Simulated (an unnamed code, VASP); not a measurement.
# GaSn31O64 in two plane-wave programs, part 2 of 2

Wanted: the spread between two codes on one cell, functional and k mesh. Of the first pair: The structure shown is the end of the unnamed-code relaxation below.

VASP 6.6.1 and the unnamed code.

So far. Step 6 (VASP: single point, PBEsol, pair 2): The run ends at a pressure of 1.23 GPa, with forces up to 0.042 eV/Å.

## (8) the unnamed code: single point, PBEsol, pair 3

Level of this step: the unnamed code beside VASP: Kohn-Sham DFT, plane waves, PBEsol (unnamed code).

A single point takes one fixed geometry, so differences don't come from the geometry; what else differs is listed under the comparison.

The cell is taken from a series of runs on this material, whose earlier steps may have relaxed, scaled, displaced or heated it; both programs get it as it stands.

Contents of input.yaml:

```yaml
crystal:
  checkpoint: "../q0_M1_trap.semirelax.run"
  host: checkpoint
basis:
  ecutwfc: 420
  xc_grid: 2
hamiltonian:
  xc: pbesol
  pseudopotentials: { kind: paw, paw: { folder: soft_1 }, xc_functional: pbe }
kpoints:
  mp_grid: { grid: [1, 1, 1] }
magnetization:
  spin_polarized: true
  initial_magnetization: 1
  spin_locking: { lock_magnetization: hard }
scf:
  occupations: { method: fermi_dirac, width: 0.01 }
  max_iter: 80
output:
  forces: true
  charged_corrections:
    epsilon: [4.6, 4.6, 4.91]
    static_epsilon: [13.48, 13.48, 10.42]
    defect_position: [0.5, 0.5, 0.346864]
  eigenvalues: true
  eigenstates: { localisation: true }
  efg: {}
checkpoint:
  read: "../q0_M1_trap.semirelax.run"
  write: "../q0_M1_trap.semi.run"
  compress: false
  write_wavefunctions: false
  write_every: 100000
```

Run with:

```sh
$ dft run input.yaml --threads 32 --pin off --max-ram 84787MiB --backend cuda --events-out ev --progress --plain --runs-dir out --max-vram 78GiB
```

Numbers of over 12 decimals in the logs are rounded to 6 here.

What it wrote:

```text
[...]
Sn: output.efg is read without spin–orbit coupling, which moves field gradients at and beside such atoms by some per cent and up to a factor of two; PAW files take it under magnetization.noncollinear and magnetization.spin_orbit
[...]
GPU FFT provider: cuFFT
GPU libraries: cuBLAS 13.8.1, cuFFT 12.4.0, cuSOLVER 12.3.2
[...]
electrostatic potential = -8174.139290 V   contact ρ = 1309565.450193 e/Å³   contact ρ_s (e/Å³): all electrons -0.088523, valence -0.087277
  atom   2  Sn V_zz =    -5.886454   η = 0.7042   by run symmetry: allowed
[...]
atom   3  Sn V_zz =    +6.025295   η = 0.8251   by run symmetry: allowed
[...]
--- Band table (eV) ---
[...]
[key lines of the parts left out:]
SCF converged after 2 iterations
Magnetization: 1.0000 μB (416.0000 up, 415.0000 down)
Free energy (F): -224082.466158 eV
Fermi energy:    9.041575 (↑ 9.479642, ↓ 8.891318) eV
```

The job ended after 5.7 s (1 × NVIDIA GB200 (shared by up to 2 runs) with 32 threads of Arm Neoverse V2, shared host; peak memory 1.9 GiB).

## (9) VASP: single point, PBEsol, pair 3

The same cell, functional, mesh and smearing now go to VASP, with its own data sets.

Contents of INCAR:

```
SYSTEM = GaSn31O64
PREC = Accurate
ENCUT = 520
EDIFF = 1E-06
NELM = 200
ISMEAR = -1
SIGMA = 0.01
LREAL = Auto
ALGO = Normal
GGA = PS
NBANDS = 488
ISPIN = 2
MAGMOM = -0 -0 -0 -0 -0 -0 -0 -0 -0 -0 -0 -0 -0 -0 -0 -0 -0 -0 -0 -0 -0 -0 -0 -0 -0 -0 -0 -0 -0 -0 -0 0.01 0.01 0.01 0.01 0.01 0.01 0.01 0.01 0.01 0.04 0.01 0.04 0.01 0.01 0.01 0.01 0.01 0.01 0.01 0.01 0.01 0.02 0.01 0.01 0.01 0.01 0.01 0.01 0.01 0.01 0.01 0.02 0.01 0.01 0.01 0.01 0.01 0.02 0.01 0.01 0.01 0.01 0.01 0.01 0.01 0.01 0.01 0.02 0.04 0.01 0.04 0.01 0.01 0.01 0.06 0.01 0.01 0.01 0.01 0.01 0.06 0.01 0.01 0.01 -0
LORBIT = 11
LWAVE = .FALSE.
LCHARG = .FALSE.
ISIF = 2
NUPDOWN = 1
LASPH = .TRUE.
GGA_COMPAT = .FALSE.
NCORE = 2
```

Contents of POSCAR:

```
GaSn31O64
1.0
    0.0000000000      9.5356236445      6.4238053132
    9.5356236445      0.0000000000      6.4238053132
    9.5356236445      9.5356236445      0.0000000000
Sn O Ga
31 64 1
Direct
    0.1251250000      0.1256750000      0.1246100000
    0.3760900000      0.3766400000      0.3760000000
[... 2 atom lines left out ...]
    0.1251300000      0.1256800000      0.6243200000
[... 2 atom lines left out ...]
    0.2540300000      0.2545800000      0.7455700000
[... 1 atom line left out ...]
    0.3766050000      0.8720150000      0.3755625000
    0.9996875000      0.5002450000      0.9999075000
    0.2493375000      0.7505925000      0.2498775000
    0.1279150000      0.6233250000      0.6242525000
[... 1 atom line left out ...]
    0.9996925000      0.5002350000      0.4999100000
[... 2 atom lines left out ...]
    0.8714650000      0.3771550000      0.3755625000
    0.4996950000      0.0002375000      0.9999075000
    0.7500425000      0.2498875000      0.2498775000
    0.6227750000      0.1284650000      0.6242525000
[... 1 atom line left out ...]
    0.4996850000      0.0002425000      0.4999100000
[... 1 atom line left out ...]
    0.6232900000      0.6238400000      0.1288000000
[... 1 atom line left out ...]
    0.4996900000      0.5002400000      0.9999150000
    0.7453500000      0.7459000000      0.2542500000
[... 1 atom line left out ...]
    0.8742500000      0.8748000000      0.8752000000
[... 6 atom lines left out ...]
    0.2508450000      0.2513950000      0.4026400000
[... 3 atom lines left out ...]
    0.2844350000      0.4750900000      0.6200925000
[... 1 atom line left out ...]
    0.4745400000      0.2849850000      0.6200925000
[... 3 atom lines left out ...]
    0.2498600000      0.2504100000      0.5965450000
[... 2 atom lines left out ...]
    0.2211925000      0.5290950000      0.3744250000
    0.4708350000      0.7787375000      0.1247825000
    0.9988700000      0.5006100000      0.1534075000
    0.2474100000      0.7525200000      0.4027250000
[... 1 atom line left out ...]
    0.2490350000      0.7508950000      0.0965450000
[... 4 atom lines left out ...]
    0.0005100000      0.4998700000      0.6529575000
[... 2 atom lines left out ...]
    0.2474100000      0.7525200000      0.5970900000
    0.5285450000      0.2217425000      0.3744250000
    0.7781875000      0.4713850000      0.1247825000
    0.7213525000      0.0281675000      0.3748500000
    0.9717625000      0.2785775000      0.1244400000
    0.5000600000      0.9994200000      0.1534075000
    0.7519700000      0.2479600000      0.4027250000
[... 1 atom line left out ...]
    0.7503450000      0.2495850000      0.0965450000
[... 4 atom lines left out ...]
    0.4993200000      0.0010600000      0.6529575000
[... 2 atom lines left out ...]
    0.7519700000      0.2479600000      0.5970900000
    0.5248400000      0.7154950000      0.3796875000
[... 1 atom line left out ...]
    0.7149450000      0.5253900000      0.3796875000
[... 1 atom line left out ...]
    0.4996900000      0.5002400000      0.1535900000
[... 1 atom line left out ...]
    0.4996900000      0.5002400000      0.3497850000
    0.7495200000      0.7500700000      0.0968850000
[... 4 atom lines left out ...]
    0.4996900000      0.5002400000      0.6500050000
    0.7485350000      0.7490850000      0.9049500000
[... 2 atom lines left out ...]
    0.4996900000      0.5002400000      0.4999000000
```

Contents of KPOINTS:

```
Automatic mesh
0
Gamma
1 1 1
0 0 0
```

Potentials, in the order of the species: Sn_d, O and Ga_d (PBE family, release 64).

Run with:

```sh
$ mpirun -np 8 vasp_gam
```

What it wrote:

```text
[... set-up lines as in an earlier step ...]
 entering main loop
       N       E                     dE             d eps       ncg     rms          rms(c)
DAV:   1     0.245104591945E+05    0.24510E+05   -0.31062E+05  1976   0.311E+03
DAV:   2     0.605964207953E+04   -0.18451E+05   -0.17671E+05  1952   0.958E+02
DAV:   3     0.227613360822E+03   -0.58320E+04   -0.54500E+04  2248   0.388E+02
DAV:   4    -0.658419123651E+03   -0.88603E+03   -0.86083E+03  2248   0.164E+02
[...]
DAV:  14    -0.631268303192E+03   -0.30607E-04   -0.20987E-04  2456   0.433E-02    0.139E-02
DAV:  15    -0.631268307727E+03   -0.45349E-05   -0.16954E-05  2608   0.154E-02    0.699E-03
DAV:  16    -0.631268308560E+03   -0.83272E-06   -0.41855E-06  1840   0.799E-03
   1 F= -.63126831E+03 E0= -.63126831E+03  d E =-.298999E-08  mag=     1.0000
```

Parts of OUTCAR (step 9):

```text
  FREE ENERGIE OF THE ION-ELECTRON SYSTEM (eV)
  ---------------------------------------------------
  free  energy   TOTEN  =      -631.2683085596 eV

  energy  without entropy=     -631.2683085566  energy(sigma->0) =     -631.26830856

 magnetization (x)
# of ion       s       p       d       tot
------------------------------------------
    1       -0.000  -0.001  -0.000  -0.001
    2       -0.001  -0.001  -0.000  -0.002
    3       -0.000  -0.001  -0.000  -0.001
    4       -0.000  -0.001  -0.000  -0.002
    5       -0.000  -0.001  -0.000  -0.001
    6       -0.001  -0.001  -0.000  -0.002
    7       -0.000  -0.001  -0.000  -0.002
    8       -0.001  -0.002  -0.001  -0.003
    9       -0.000  -0.001  -0.000  -0.001
   10       -0.001  -0.001  -0.001  -0.002
   11       -0.000  -0.001  -0.000  -0.001
   12       -0.000  -0.001  -0.000  -0.001
   13       -0.001  -0.001  -0.001  -0.002
[...]
--------------------------------------------------
tot         -0.006   0.857  -0.012   0.839
```

The run ends at a pressure of -0.39 GPa, with forces up to 0.050 eV/Å.

## (10) Side by side

What differs besides the data sets and the points named for the pairs above, as far as they apply: VASP starts from the moments at which the unnamed code ended; site moments are counted in spheres of each program's own size. Total energies have different zeros and are not compared.

Both answers:

| quantity | unnamed code | VASP | difference |
| --- | --- | --- | --- |
| total moment, fixed by the input (μB) | 1.00 | 1.00 | 0.00 |
| moment on O86 (μB) | 0.06 | 0.05 | 0.00 |
| moment on O92 (μB) | 0.06 | 0.05 | 0.00 |

The largest component of a force difference here is 38 meV/Å.

## (11) Summary of results

```yaml
difference_in_gap_on_the_k_mesh_single_point_pbesol_pair_1: 0.0073 eV
difference_in_gap_on_the_k_mesh_single_point_pbesol_pair_2: 0.0073 eV
r_m_s_force_difference_single_point_pbesol_pair_2: 11 meV/Å
difference_in_moment_on_o86_single_point_pbesol_pair_3: 0.0040 μB
r_m_s_force_difference_single_point_pbesol_pair_3: 10 meV/Å
```

What this shows: The r.m.s. force difference is 11 meV/Å (single point, PBEsol, pair 2), within the 12 meV/Å picked in this series as the mark of a large difference. 1 further pair of this series is not shown here. How closely two codes agree says nothing of how well the functional describes the real material.

[Lines on the potential files, build, host, timing and source positions are cut from VASP's logs without a mark.]

[Logs are printed without paths, hosts, clocks, repeated set-up lines and the standing remarks that a program may print on its own settings, such as how far it seeks lower states.]

[Hosts, paths, dates, database ids (printed as entryN), source tags and the programs' standing remarks are cut or masked in the printed files.]

[VASP runs that did not converge can be left out without a line of their own.]
